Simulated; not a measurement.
(CH3)2O on a (100) slab of SrO (Fm-3m (No. 225)), 3 planes, outer planes SrO (top) and SrO (bottom), 1 a cell of 53.0 Å², relaxed and still whole (its atoms last):

```yaml
crystal:
  lattice:
    - [7.28164, 0.00000, 0.00000]
    - [0.00000, 7.28164, 0.00000]
    - [0.00000, 0.00000, 25.74239]
  atoms:
    - { symbol: Sr, position: [0.25000, 0.25000, 0.31077] }
    - { symbol: Sr, position: [0.25000, 0.75000, 0.31077] }
    - { symbol: Sr, position: [0.75000, 0.25000, 0.31077] }
    - { symbol: Sr, position: [0.75000, 0.75000, 0.31077] }
    - { symbol: O, position: [0.50000, 0.50000, 0.31077] }
    - { symbol: O, position: [0.50000, 0.00000, 0.31077] }
    - { symbol: O, position: [0.00000, 0.50000, 0.31077] }
    - { symbol: O, position: [0.00000, 0.00000, 0.31077] }
    - { symbol: Sr, position: [0.49939, 0.50065, 0.40933] }
    - { symbol: Sr, position: [0.49948, 0.99944, 0.40931] }
    - { symbol: Sr, position: [0.00048, 0.50054, 0.40933] }
    - { symbol: Sr, position: [0.00040, 0.99954, 0.40912] }
    - { symbol: O, position: [0.74993, 0.74996, 0.40983] }
    - { symbol: O, position: [0.74992, 0.25003, 0.40953] }
    - { symbol: O, position: [0.25001, 0.74992, 0.40900] }
    - { symbol: O, position: [0.25000, 0.24999, 0.40982] }
    - { symbol: Sr, position: [0.75028, 0.75005, 0.50818] }
    - { symbol: Sr, position: [0.74999, 0.25009, 0.50808] }
    - { symbol: Sr, position: [0.24885, 0.75123, 0.51029] }
    - { symbol: Sr, position: [0.24997, 0.24949, 0.50808] }
    - { symbol: O, position: [0.99905, 0.00096, 0.50631] }
    - { symbol: O, position: [0.99860, 0.49931, 0.50754] }
    - { symbol: O, position: [0.50041, 0.00100, 0.50750] }
    - { symbol: O, position: [0.50151, 0.49843, 0.50681] }
    - { symbol: C, position: [0.24076, 0.52439, 0.63040] }
    - { symbol: O, position: [0.29153, 0.70378, 0.61390] }
    - { symbol: C, position: [0.46927, 0.75487, 0.63163] }
    - { symbol: H, position: [0.22074, 0.51932, 0.67292] }
    - { symbol: H, position: [0.34835, 0.42444, 0.61941] }
    - { symbol: H, position: [0.11209, 0.49064, 0.61015] }
    - { symbol: H, position: [0.47145, 0.77128, 0.67429] }
    - { symbol: H, position: [0.50325, 0.88553, 0.61251] }
    - { symbol: H, position: [0.57115, 0.64945, 0.62042] }
```

The calculation used DFT PBE+D3(BJ), scalar-relativistic, plane waves, PAW. Settings: cutoff 420 eV, Γ-centred mesh 2×2×1 on the computed 33-atom cell, Gaussian smearing of 0.05 eV; no spin polarisation. The cell repeats along c with a dipole correction in the vacuum.

It binds with 0.57 eV a molecule against the clean slab and the free molecule (no zero-point or thermal terms); its shortest contact is O–Sr 2.71 Å. Take first-order desorption with no barrier to adsorption, no reaction on the face and an assumed prefactor of 10^13 s⁻¹.

Q: How long does a molecule stay at 473 K?

A: τ = ν⁻¹·exp(E/k_BT) with k_BT = 0.0408 eV: E/k_BT = 14.0, so τ ≈ 1×10^-7 s. At about one hit a site a second (10⁻⁶ mbar) the coverage is near τ × 1 s⁻¹, so a layer needs roughly 8×10^0 mbar.

Q: Where does its peak lie in a desorption experiment heated at 2 K/s?

A: The peak obeys E/(k_B·T_p²) = (ν/β)·exp(−E/k_BT_p). Solving gives T_p ≈ 212 K (E/k_BT_p = 31.2). An error of 0.1 eV in E moves it by about 37 K, and larger molecules have larger prefactors, which lowers it.

Q: Is this physisorption or chemisorption?

A: The tightest contact, O–Sr 2.71 Å, is 1.04 times the sum of covalent radii, and deformation and lateral interaction add up to +0.02 eV. This is chemisorption.

Wall times, where recorded: PBE+D3(BJ) cell relaxation (2 atoms), 1.1 s; PBE+D3(BJ) single point (3 runs, 9 to 33 atoms), 1.6 to 9 s each; PBE+D3(BJ) relaxation (5 runs, 9 to 33 atoms), 17 s to 3.8 min each. They ran on 4 threads of Arm Neoverse V2 or Intel Xeon 6975P-C (Granite Rapids). Launch command of the longest: `dft run input.yaml --threads 4 --pin off --max-ram 10240MiB --backend cpu --events-out ev --progress --plain --runs-dir out`. The times give a sense of scale, and aren't a controlled comparison. The hosts were shared, so the times are rough. The program was a development build.
